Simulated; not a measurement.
**TiNi: single point with PBE**

Crystal: TiNi.

```xyz
2
Lattice="2.9881 0.0000 0.0000 0.0000 2.9881 0.0000 0.0000 0.0000 2.9881" Properties=species:S:1:pos:R:3 pbc="T T T"
Ni    0.0000    0.0000    0.0000
Ti    1.4940    1.4940    1.4940
```

The cell comes from a database or a generator and needn't be the stable form of this composition.

| Property | Result |
| --- | --- |
| Program | unnamed code |
| Task | single point |
| Functional | PBE |
| Potentials or basis | built-in PAW |
| Cutoff | 420 eV (not typed: the program's choice for these potentials) |
| k mesh | 9 × 9 × 9 |
| Occupations | fermi-dirac, width 0.05 eV |
| Spin | collinear spin, ferrimagnetic start |
| Starting moments | [1.0, -0.5] μB |

```yaml
Pressure: 3.8 GPa
Band_gap_on_the_k_mesh: none (metal or under the smearing width)
Net_moment: 0.00 μB per cell
Absolute_moment: 0.00 μB per cell
```

Levels at points of the mesh, in eV from the Fermi level:
Spin up:
```
           k point  band 11  band 12  band 13  band 14  band 15  band 16  band 17  band 18  band 19  band 20
(0.00, 0.00, 0.00)    -3.93    -2.02    -2.02    -2.02     0.44     0.44     2.59     2.59     2.59     8.65
```
Spin down:
```tsv
k point	band 12	band 13	band 14	band 15	band 16	band 17	band 18	band 19
(0.00, 0.00, 0.00)	-2.02	-2.02	-2.02	0.44	0.44	2.59	2.59	2.59
```

Run time: 4.8 s on 2 threads of Arm Neoverse V1, on a shared host, peak memory 0.31 GiB.

Caveat: the starting moments weren't kept.
